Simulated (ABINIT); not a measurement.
# Li (Im-3m) in ABINIT: further runs

Aim: see how the results for Li move with the level of theory and the settings. Levels: PBE+D4, PBE, BLYP+D3. Tasks: equation of state, band structure.

Program: ABINIT 10.8.3 (patched build). These are calculated values, not measurements. Logs are shortened: lines on timing, memory, paths and dates and some standing lists are left out, and cuts for length are marked. The log counts tension as positive stress, the text compression.

## 1. Starting point

Symmetry: Im-3m, No. 229, cubic system. Conventional cell: a = 3.509 Å, b = 3.509 Å, c = 3.509 Å, α = 90.00°, β = 90.00°, γ = 90.00°. Around Li (site symmetry m-3m) lie 8 Li at 3.04 Å.

## 2. Equation of state, PBE+D4

File run.py:

```python
import json, os
import numpy as np
from ase.eos import EquationOfState
from ase.units import GPa
from ase.calculators.mixing import SumCalculator
from dftd4.ase import DFTD4
from ase.calculators.abinit import Abinit, AbinitProfile
from ase import Atoms

atoms = Atoms(['Li'],
              cell=[[-1.75465, 1.75465, 1.75465], [1.75465, -1.75465, 1.75465], [1.75465, 1.75465, -1.75465]],
              scaled_positions=[[0.0, 0.0, 0.0]],
              pbc=True)

profile = AbinitProfile(command='abinit', pp_paths=[os.path.abspath('pseudos')])
params = dict(
    pps='pawxml', xc='PBE',
    ecut=408.1708,
    pawecutdg=816.3416,
    kptopt=1,
    ngkpt=[11, 11, 11],
    nshiftk=1,
    shiftk=[0.0, 0.0, 0.0],
    ixc=11,
    nband=6,
    occopt=3,
    tsmear=0.05,
    nstep=100,
    tolvrs=1e-09,
    prtwf=0,
    prtden=0,
)

cell0 = atoms.cell.copy()
volumes, energies = [], []
for i, x in enumerate([0.94, 0.96, 0.98, 1.0, 1.02, 1.04, 1.06]):
    atoms.set_cell(cell0 * x ** (1 / 3), scale_atoms=True)
    atoms.calc = SumCalculator([Abinit(profile=profile, directory=f'v{i}', **params), DFTD4(method='pbe')])
    volumes.append(atoms.get_volume() / len(atoms))
    dft, disp = atoms.calc.mixer.calcs
    energies.append((dft.get_property('free_energy', atoms) + disp.get_property('energy', atoms)) / len(atoms))
    print(f'{x:5.2f} {volumes[-1]:10.5f} A^3/atom {energies[-1]:14.6f} eV/atom', flush=True)
    json.dump(dict(volumes=volumes, energies=energies), open('results.json', 'w'))
v0, e0, b0 = EquationOfState(volumes, energies, eos='vinet').fit()
print(f'V0 {v0:.4f} A^3/atom  E0 {e0:.6f} eV/atom  B0 {b0 / GPa:.2f} GPa')
```

Potentials or basis: JTH PAW PBE v2.0.

Launch:

```
$ python run.py
```

Standard output:

```text
0.94   20.31231 A^3/atom    -204.670721 eV/atom
 0.96   20.74449 A^3/atom    -204.669831 eV/atom
 0.98   21.17667 A^3/atom    -204.667912 eV/atom
 1.00   21.60884 A^3/atom    -204.666355 eV/atom
 1.02   22.04102 A^3/atom    -204.662931 eV/atom
 1.04   22.47320 A^3/atom    -204.659999 eV/atom
 1.06   22.90537 A^3/atom    -204.656166 eV/atom
V0 19.9447 A^3/atom  E0 -204.670986 eV/atom  B0 12.75 GPa
```

abinit.in:

```text
ecut 408.1708 eV
ixc 11
kptopt 1
natom 1
nband 6
ngkpt
11 11 11
nshiftk 1
nsppol 1
nstep 100
occopt 3
pawecutdg 816.3416 eV
prtden 0
prtwf 0
shiftk
0.0 0.0 0.0
tolvrs 1e-09
tsmear 0.05 eV
#Definition of the unit cell
acell
1.00000000000000 1.00000000000000 1.00000000000000 Angstrom
rprim
-1.78906363886314 1.78906363886314 1.78906363886314
1.78906363886314 -1.78906363886314 1.78906363886314
1.78906363886314 1.78906363886314 -1.78906363886314
chkprim 0 # Allow non-primitive cells
#Definition of the atom types
ntypat 1
znucl 3
#Enumerate different atomic species
typat
 1
pseudos "./pseudos/Li.GGA_PBE-JTH.xml"
#Definition of the atoms
xcart
0.00000000000000 0.00000000000000 0.00000000000000
chkexit 1 # abinit.exit file in the running directory terminates after the current SCF
```

abinit.abo:

```text
.Version 10.8.3 of ABINIT
 Symmetries : space group Im -3 m (#229); Bravais cI (body-center cubic)
================================================================================
 Values of the parameters that define the memory need of the present run
     intxc =       0    ionmov =       0      iscf =      17    lmnmax =       9
     lnmax =       5     mgfft =      24  mpssoang =       2    mqgrid =    3001
     natom =       1  nloc_mem =       2    nspden =       1   nspinor =       1
    nsppol =       1      nsym =      48    n1xccc =       1    ntypat =       1
    occopt =       3   xclevel =       2
       mpw =         444          nfft =       13824          nkpt =          56
 PAW method is used; the additional fine FFT grid is defined by:
   mgfftf=        30    nfftf =     27000
================================================================================
================================================================================

--------------------------------------------------------------------------------
------------- Echo of variables that govern the present computation ------------
--------------------------------------------------------------------------------
 -outvars: echo values of preprocessed input variables --------
            acell      1.8897261259E+00  1.8897261259E+00  1.8897261259E+00 Bohr
              amu      6.94100000E+00
          chkexit           1
          chkprim           0
             ecut      1.50000002E+01 Hartree
                       outvar_i_n : Printing only first  50 k-points.
              ixc          11
                       outvar_i_n : Printing only first  50 k-points.
         kptrlatt       11    0    0      0   11    0      0    0   11
          kptrlen      6.44136589E+01
            natom           1
            nband           6
            ngfft          24      24      24
          ngfftdg          30      30      30
             nkpt          56
            nstep         100
             nsym          48
           ntypat           1
                       prtocc : prtvol=0, do not print more k-points.
           occopt           3
        pawecutdg      3.00000005E+01 Hartree
         pawxcdev           0
           prtden           0
            prtwf           0
            rprim     -1.7890636389E+00  1.7890636389E+00  1.7890636389E+00
                       1.7890636389E+00 -1.7890636389E+00  1.7890636389E+00
                       1.7890636389E+00  1.7890636389E+00 -1.7890636389E+00
          spgroup         229
           tolvrs      1.00000000E-09
           tsmear      1.83746611E-03 Hartree
            typat      1
           useylm           1
                       outvars : Printing only first  50 k-points.
            znucl        3.00000

================================================================================

 chkinp: Checking input parameters for consistency.

================================================================================
== DATASET  1 ==================================================================

--- !DatasetInfo
iteration_state: {dtset: 1, }
dimensions: {natom: 1, nkpt: 56, mband: 6, nsppol: 1, nspinor: 1, nspden: 1, mpw: 444, }
cutoff_energies: {ecut:  15.0, pawecutdg:  30.0, }
electrons: {nelect:   3.00000000E+00, charge:   0.00000000E+00, occopt:   3.00000000E+00, tsmear:   1.83746611E-03, }
meta: {optdriver: 0, ionmov: 0, optcell: 0, iscf: 17, paral_kgb: 0, }
...

 Exchange-correlation functional for the present dataset will be:
  GGA: Perdew-Burke-Ernzerhof functional - ixc=11
  J.P.Perdew, K.Burke, M.Ernzerhof, PRL 77, 3865 (1996)

 Real(R)+Recip(G) space primitive vectors, cartesian coordinates (Bohr,Bohr^-1):
 R(1)= -3.3808403  3.3808403  3.3808403  G(1)=  0.0000000  0.1478922  0.1478922
 R(2)=  3.3808403 -3.3808403  3.3808403  G(2)=  0.1478922  0.0000000  0.1478922
 R(3)=  3.3808403  3.3808403 -3.3808403  G(3)=  0.1478922  0.1478922  0.0000000
 Unit cell volume ucvol=  1.5457312E+02 bohr^3
 Angles (23,13,12)=  1.09471221E+02  1.09471221E+02  1.09471221E+02 degrees

 Coarse grid specifications (used for wave-functions):

 getcut: wavevector=  0.0000  0.0000  0.0000  ngfft=  24  24  24
         ecut(hartree)=     15.000   => boxcut(ratio)=   2.35080

 getcut : COMMENT -
  Note that boxcut > 2.2 ; recall that boxcut=Gcut(box)/Gcut(sphere) = 2
  is sufficient for exact treatment of convolution.
  Such a large boxcut is a waste : you could raise ecut
  e.g. ecut=   20.723432 Hartrees makes boxcut=2

 Fine grid specifications (used for densities):

 getcut: wavevector=  0.0000  0.0000  0.0000  ngfft=  30  30  30
         ecut(hartree)=     30.000   => boxcut(ratio)=   2.07783

--- Pseudopotential description ------------------------------------------------
- pspini: atom type   1  psp file is <dir>
 Pseudopotential format is: paw10
 basis_size (lnmax)=  5 (lmn_size=  9), orbitals=   0   0   0   1   1
 Spheres core radius: rc_sph= 1.60264751
 Shapefunction is BESSEL type: shapef(r,l)=aa(1,l)*jl(q(1,l)*r)+aa(2,l)*jl(q(2,l)*r)
 Radius for shape functions =  1.30023672
 Compensation charge density is not taken into account in XC energy/potential

   1.71693665E+01                                ecore*ucvol(ha*bohr**3)
--------------------------------------------------------------------------------

[... 7 lines left out ...]

     iter   Etot(hartree)      deltaE(h)  residm     nres2
 ETOT  1  -7.5275593305525    -7.528E+00 2.320E-01 1.125E-01
 ETOT  2  -7.5208428755197     6.716E-03 8.314E-04 2.454E-02
 ETOT  3  -7.5204619090316     3.810E-04 1.140E-03 1.089E-02
 ETOT  4  -7.5203317730239     1.301E-04 1.202E-03 1.783E-05
 ETOT  5  -7.5203324088429    -6.358E-07 8.989E-04 1.489E-05
 ETOT  6  -7.5203319098750     4.990E-07 1.770E-04 1.143E-07
 ETOT  7  -7.5203319066941     3.181E-09 3.820E-04 6.739E-10

 At SCF step    7       nres2   =  6.74E-10 < tolvrs=  1.00E-09 =>converged.

 Cartesian components of stress tensor (hartree/bohr^3)
  sigma(1 1)=  4.83622231E-05  sigma(3 2)=  0.00000000E+00
  sigma(2 2)=  4.83622231E-05  sigma(3 1)=  0.00000000E+00
  sigma(3 3)=  4.83622231E-05  sigma(2 1)=  0.00000000E+00

--- !ResultsGS
iteration_state: {dtset: 1, }
comment   : Summary of ground state results
lattice_vectors:
- [ -3.3808403,   3.3808403,   3.3808403, ]
- [  3.3808403,  -3.3808403,   3.3808403, ]
- [  3.3808403,   3.3808403,  -3.3808403, ]
lattice_lengths: [   5.85579,    5.85579,    5.85579, ]
lattice_angles: [109.471, 109.471, 109.471, ] # degrees, (23, 13, 12)
lattice_volume:   1.5457312E+02
convergence: {deltae:  3.181E-09, res2:  6.739E-10, residm:  3.820E-04, diffor: null, }
etotal    :  -7.52033191E+00
entropy   :   0.00000000E+00
fermie    :  -1.29478366E-02
cartesian_stress_tensor: # hartree/bohr^3
- [  4.83622231E-05,   0.00000000E+00,   0.00000000E+00, ]
- [  0.00000000E+00,   4.83622231E-05,   0.00000000E+00, ]
- [  0.00000000E+00,   0.00000000E+00,   4.83622231E-05, ]
pressure_GPa:  -1.4229E+00
xred      :
- [  0.0000E+00,   0.0000E+00,   0.0000E+00, Li]
cartesian_forces: # hartree/bohr
- [ -0.00000000E+00,  -0.00000000E+00,  -0.00000000E+00, ]
force_length_stats: {min:   0.00000000E+00, max:   0.00000000E+00, mean:   0.00000000E+00, }
...

 Integrated electronic density in atomic spheres:
 ------------------------------------------------
 Atom  Sphere_radius  Integrated_density
    1        1.60265          2.04176008

================================================================================

 ----iterations are completed or convergence reached----

 Mean square residual over all n,k,spin=   21.365E-07; max=  38.199E-05
 reduced coordinates (array xred) for    1 atoms
       0.000000000000      0.000000000000      0.000000000000
 rms dE/dt=  0.0000E+00; max dE/dt=  0.0000E+00; dE/dt below (all hartree)
    1       0.000000000000      0.000000000000      0.000000000000

 cartesian coordinates (angstrom) at end:
    1      0.00000000000000     0.00000000000000     0.00000000000000

 cartesian forces (hartree/bohr) at end:
    1     -0.00000000000000    -0.00000000000000    -0.00000000000000
 frms,max,avg= 0.0000000E+00 0.0000000E+00   0.000E+00  0.000E+00  0.000E+00 h/b

 cartesian forces (eV/Angstrom) at end:
    1     -0.00000000000000    -0.00000000000000    -0.00000000000000
 frms,max,avg= 0.0000000E+00 0.0000000E+00   0.000E+00  0.000E+00  0.000E+00 e/A
 length scales=  1.889726125908  1.889726125908  1.889726125908 bohr
              =  1.000000000000  1.000000000000  1.000000000000 angstroms
 Fermi (or HOMO) energy (hartree) =  -0.01295   Average Vxc (hartree)=  -0.24186
 Eigenvalues (hartree) for nkpt=  56  k points:
 kpt#   1, nband=  6, wtk=  0.00075, kpt=  0.0000  0.0000  0.0000 (reduced coord)
  -1.72870   -0.13870    0.47792    0.47792    0.47792    0.64737
      occupation numbers for kpt#   1
   2.00000    2.00000    0.00000    0.00000    0.00000    0.00000
 prteigrs : prtvol=0 or 1, do not print more k-points.

--- !EnergyTerms
iteration_state     : {dtset: 1, }
comment             : Components of total free energy in Hartree
kinetic             :  1.49479478947107E+00
hartree             :  1.54407927772934E+00
xc                  : -5.97791763451467E-01
Ewald energy        : -2.42196452259543E+00
psp_core            :  1.11076020363011E-01
local_psp           : -3.56187988650172E+00
PAW spherical_terms : -4.08851836988770E+00
internal            : -7.52020445487289E+00
'-kT*entropy'       : -1.35221731987653E-04
total_energy        : -7.52033967660488E+00
total_energy_eV     : -2.04638867641071E+02
...

--- !EnergyTermsDC
iteration_state     : {dtset: 1, }
comment             : '"Double-counting" decomposition of free energy'
band_energy         : -3.51897030082443E+00
Ewald energy        : -2.42196452259543E+00
psp_core            :  1.11076020363011E-01
xc_dc               : -1.37404633981392E+00
PAW spherical_terms : -3.16291542091315E-01
internal            : -7.52019668496208E+00
'-kT*entropy'       : -1.35221731987653E-04
total_energy_dc     : -7.52033190669407E+00
total_energy_dc_eV  : -2.04638656211027E+02
...

 Cartesian components of stress tensor (hartree/bohr^3)
  sigma(1 1)=  4.83622231E-05  sigma(3 2)=  0.00000000E+00
  sigma(2 2)=  4.83622231E-05  sigma(3 1)=  0.00000000E+00
  sigma(3 3)=  4.83622231E-05  sigma(2 1)=  0.00000000E+00

-Cartesian components of stress tensor (GPa)         [Pressure= -1.4229E+00 GPa]
- sigma(1 1)=  1.42286573E+00  sigma(3 2)=  0.00000000E+00
- sigma(2 2)=  1.42286573E+00  sigma(3 1)=  0.00000000E+00
- sigma(3 3)=  1.42286573E+00  sigma(2 1)=  0.00000000E+00

== END DATASET(S) ==============================================================
================================================================================

 -outvars: echo values of variables after computation  --------
            acell      1.8897261259E+00  1.8897261259E+00  1.8897261259E+00 Bohr
           etotal     -7.5203319067E+00
            fcart     -0.0000000000E+00 -0.0000000000E+00 -0.0000000000E+00
            rprim     -1.7890636389E+00  1.7890636389E+00  1.7890636389E+00
                       1.7890636389E+00 -1.7890636389E+00  1.7890636389E+00
                       1.7890636389E+00  1.7890636389E+00 -1.7890636389E+00
           strten      4.8362223145E-05  4.8362223145E-05  4.8362223145E-05
                       0.0000000000E+00  0.0000000000E+00  0.0000000000E+00
 Calculation completed.
```

Wall time 24 s (1 thread of Arm Neoverse V2, shared host); peak memory 0.12 GiB.

What came out:

* Equilibrium volume: 19.94 Å³/atom (rough: see the caveat)
* Bulk modulus: 12.6 GPa (rough)

Energy against volume, from the lowest point:
| volume (Å³/atom) | energy (meV/atom) |
| --- | --- |
| 20.312 | 0.00 |
| 20.744 | 0.89 |
| 21.177 | 2.81 |
| 21.609 | 4.37 |
| 22.041 | 7.79 |
| 22.473 | 10.72 |
| 22.905 | 14.56 |

Caveat: pressures at fixed basis lie under the slope of the energies; the fit is doubtful: noisy points or a state that changes with volume; the minimum lies near or beyond the end of the volumes run; the log and the count of SCF iterations are those of the last ABINIT call alone.

## 3. Band structure, PBE

File run.abi:

```
# Datasets: ground state, then fixed potential
ndtset 2

# Pseudopotentials
pp_dirpath "./"
pseudos "Li.upf"

# Structure
acell 3*1.0
rprim
    -3.3158079446     3.3158079446     3.3158079446
     3.3158079446    -3.3158079446     3.3158079446
     3.3158079446     3.3158079446    -3.3158079446
ntypat 1
znucl 3
natom 1
typat 1
xred
     0.0000000000     0.0000000000     0.0000000000

# Plane-wave basis
ecut 37.0

# Exchange and correlation
ixc 11

# Bands and occupations
occopt 3
tsmear 0.00183747

# SCF cycle
nstep 100

# Output
iomode 3
prtwf 0
prteig 0
prtebands 0
enunit 1
prtden1 1

# Dataset 1
kptopt1 1
ngkpt1 11 11 11
nshiftk1 1
shiftk1 0.0 0.0 0.0
nband1 6
tolvrs1 1.0e-10

# Dataset 2: bands along G-H-N-G-P-H
iscf2 -2
getden2 1
nband2 10
nbdbuf2 2
tolwfr2 1.0e-12
kptopt2 -5
ndivsm2 6
prteig2 1
prtvol2 -3
kptbounds2
     0.0000000000     0.0000000000     0.0000000000
     0.5000000000    -0.5000000000     0.5000000000
     0.0000000000     0.0000000000     0.5000000000
     0.0000000000     0.0000000000     0.0000000000
     0.2500000000     0.2500000000     0.2500000000
     0.5000000000    -0.5000000000     0.5000000000
```

Potentials or basis: PseudoDojo NC SR PBE v0.4.1 standard.

Launch:

```
$ abinit run.abi > log 2>&1
```

Run time: 10 s. Hardware: 1 thread of Arm Neoverse V2, shared host; peak memory 0.12 GiB.

The run converged. Its results:

* Free energy: -196.0383 eV
* Pressure: -0.8 GPa
* Band gap on the k mesh: none (metal or under the smearing width)
* Valence electrons inside the program's atomic spheres: Li 2.18 (radii [1.0584] Å)

Levels at the corners of the path, in eV from the Fermi level:
| point | band 1 | band 2 | band 3 | band 4 | band 5 |
| --- | --- | --- | --- | --- | --- |
| Γ | -46.64 | -3.50 | 13.94 | 13.94 | 13.94 |
| H | -46.61 | 5.28 | 5.28 | 5.28 | 7.48 |
| N | -46.62 | 0.24 | 3.02 | 9.90 | 11.32 |
| Γ | -46.64 | -3.50 | 13.94 | 13.94 | 13.94 |
| P | -46.62 | 3.25 | 3.25 | 3.25 | 7.85 |
| H | -46.61 | 5.28 | 5.28 | 5.28 | 7.48 |

## 4. Equation of state, BLYP+D3

File run.abi:

```
# Datasets: one volume each
ndtset 7
getwfk -1
scalecart1 3*0.9795861087
scalecart2 3*0.9864848297
scalecart3 3*0.9932883884
scalecart4 3*1.0000000000
scalecart5 3*1.0066227096
scalecart6 3*1.0131594038
scalecart7 3*1.0196128224

# Pseudopotentials
pp_dirpath "./"
pseudos "Li.GGA_PBE-JTH.xml"

# Structure
acell 5.7431478281 5.7431478281 5.7431478281
rprim
    -0.5773502692     0.5773502692     0.5773502692
     0.5773502692    -0.5773502692     0.5773502692
     0.5773502692     0.5773502692    -0.5773502692
ntypat 1
znucl 3
natom 1
typat 1
xred
     0.0000000000     0.0000000000     0.0000000000

# Plane-wave basis
ecut 15.0
pawecutdg 30.0

# k points
kptopt 1
ngkpt 11 11 11
nshiftk 1
shiftk 0.0 0.0 0.0

# Exchange and correlation
ixc -106131
vdw_xc 6

# Bands and occupations
nband 6
occopt 3
tsmear 0.05 eV

# SCF cycle
nstep 100
tolvrs 1.0e-9

# Output
iomode 3
prtwf 1
prtden 0
prteig 0
prtebands 0
```

Potentials or basis: JTH PAW PBE v2.0.

Launch:

```
$ abinit run.abi > log 2>&1
```

Wall time 21 s (1 thread of Arm Neoverse V2, shared host); peak memory 0.12 GiB.

The run converged. Its results:

```
Equilibrium volume : outside the volumes run
```

Energy against volume, from the lowest point:
```tsv
volume (Å³/atom)	energy (meV/atom)
20.312	0.00
20.744	3.98
21.177	8.29
21.609	12.93
22.041	17.85
22.473	23.05
22.905	28.50
```

Caveat: the PAW data sets were made with another functional, which shifts forces and pressure a little.
